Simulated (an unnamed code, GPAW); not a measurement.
This is a calculation of CuPd for GPAW 26.7.0 (ASE script). The cell comes from a database or a generator and needn't be the stable form of this composition.

Contents of run.py:

```python
from ase import Atoms
from ase.dft.bandgap import bandgap
from ase.io import write
from ase.units import GPa
from gpaw import GPAW, PW, setup_paths

setup_paths.insert(0, '.')

atoms = Atoms(['Pd', 'Cu'],
              cell=[[1.3545766024, 0.782065166, 4.2189548006],
                    [-1.3545766024, 0.782065166, 4.2189548006],
                    [0.0, -1.5641303321, 4.2189548006]],
              scaled_positions=[[0.5, 0.5, 0.5],
                                [0.0, 0.0, 0.0]],
              pbc=True)

calc = GPAW(mode=PW(600),
            xc='PBEsol',
            kpts={'size': (11, 11, 11), 'gamma': True},
            occupations={'name': 'fermi-dirac', 'width': 0.05},
            nbands=26,
            convergence={'density': 1e-05, 'energy': 1e-05},
            maxiter=150,
            txt='gpaw.txt')
atoms.calc = calc
energy = atoms.get_potential_energy()
forces = atoms.get_forces()
stress = atoms.get_stress()
calc.write('gs.gpw')
write('result.traj', atoms)
print(f'Energy: {energy:.6f} eV')
print('Forces (eV/A):')
print(forces.round(4))
print('Stress (GPa):', (stress / GPa).round(3))
print('Fermi level:', round(calc.get_fermi_level(), 4), 'eV')
print(f'Gap: {bandgap(calc)[0]:.4f} eV, direct: {bandgap(calc, direct=True)[0]:.4f} eV')
```

Potentials or basis: PAW data sets generated in the run's folder for this functional, pw.

Command:

```console
$ gpaw-setup -f PBEsol Cu Pd
$ OMP_NUM_THREADS=1 python run.py
```

Problem. What does the same run look like in the unnamed code? Potentials or basis there: all-electron LAPW, scalar-relativistic.

Solution. As run (cutoffs and basis follow the program's own potentials, and thresholds, step limits or extra output files can differ):

The input input.yaml:

```yaml
crystal:
  lattice:
    - [1.3545766024, 0.782065166, 4.2189548006]
    - [-1.3545766024, 0.782065166, 4.2189548006]
    - [0.0, -1.5641303321, 4.2189548006]
  atoms:
    - { symbol: Pd, position: [0.5, 0.5, 0.5] }
    - { symbol: Cu, position: [0.0, 0.0, 0.0] }
kpoints:
  mp_grid: { grid: [11, 11, 11] }
scf:
  occupations: { method: fermi_dirac, width: 0.05 }
hamiltonian:
  xc: pbesol
  pseudopotentials: { kind: all_electron, lapw: { basis_error: 0.001 } }
output:
  forces: true
  stress: true
  eigenvalues: true
  populations: true
```

Potentials or basis: all-electron LAPW, scalar-relativistic.

Launch:

```bash
$ dft run input.yaml --threads 1 --pin off --max-ram 3072MiB --backend cpu --events-out ev --progress --plain --runs-dir out
```

Both were run:

|  | GPAW | unnamed code |
| --- | --- | --- |
| Pressure | -3.0 GPa | -4.0 GPa |

Where the unnamed code's input types no cutoff or centring, it takes its own default and a Γ-centred mesh.

Pressure is positive in compression.

Wall-clock times with 2 atoms in the input: PBEsol single point in the unnamed code, 42 s on one thread of AMD EPYC 7R43 (Zen 3). The hosts were shared, and the unnamed code was a development build.
